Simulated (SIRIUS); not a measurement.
**MgSe under changes of volume**

One of the cells (26.693 Å³/atom); the others are scaled copies at fixed shape and fractional positions:

```
Se Mg
1.0
     0.00000    2.98859    2.98859
     2.98859    0.00000    2.98859
     2.98859    2.98859    0.00000
Se Mg
1 1
Cartesian
  4.4829 4.4829 4.4829
  0.0000 0.0000 0.0000
```

The cell comes from a database or a generator and needn't be the stable form of this composition.

```yaml
Program: SIRIUS 7.12.0
Functional: PBEsol
Potentials_or_basis: PseudoDojo 0.4.1 PBEsol standard (scalar relativistic)
Cutoff: 1177 eV
Density_cutoff: 4707 eV
k_mesh: 8 × 8 × 8
Occupations: fermi-dirac, width 0.05 eV
Spin: no spin polarisation
```

```tsv
volume (Å³/atom)	energy over the lowest point (meV/atom)	pressure (GPa)	gap on the mesh (eV)
24.600	?	?	?
25.123	5.18	2.1	2.69
25.646	0.12	1.0	2.60
26.693	0.00	-0.9	2.43
27.216	4.30	-1.7	2.35
27.740	11.14	-2.5	2.27
```

Question: What does the run at 24.600 Å³/atom give?

Answer: Energy over the lowest point 14.06 meV/atom; pressure 3.3 GPa; gap on the mesh 2.78 eV.

Worked out: A Birch-Murnaghan fit of order 3 (a polynomial in V^(-2/3)) to the other rows has its minimum at 26.17 Å³/atom with B0 = V·E''(V) = 48 GPa and B' = 4.2. It gives 14.06 meV/atom at 24.600 Å³/atom, against the run's 14.06, and -dE/dV = 3.3 GPa, against 3.3. A straight line through the other rows of the gap, of slope -4.23 eV per unit of ln V, extrapolates to 2.78 eV, against the run's 2.78.

Energies are extrapolated to zero smearing.

A mesh can miss the band edges. Spin-orbit coupling on Se is left out.

Run times: 6 timed runs behind this (PBEsol single point; inputs of 2 atoms) needed 50 to 62 s of wall time each (median 58 s), on one thread of AMD EPYC 7R43 (Zen 3). The hosts were shared with other jobs, which can slow a run.
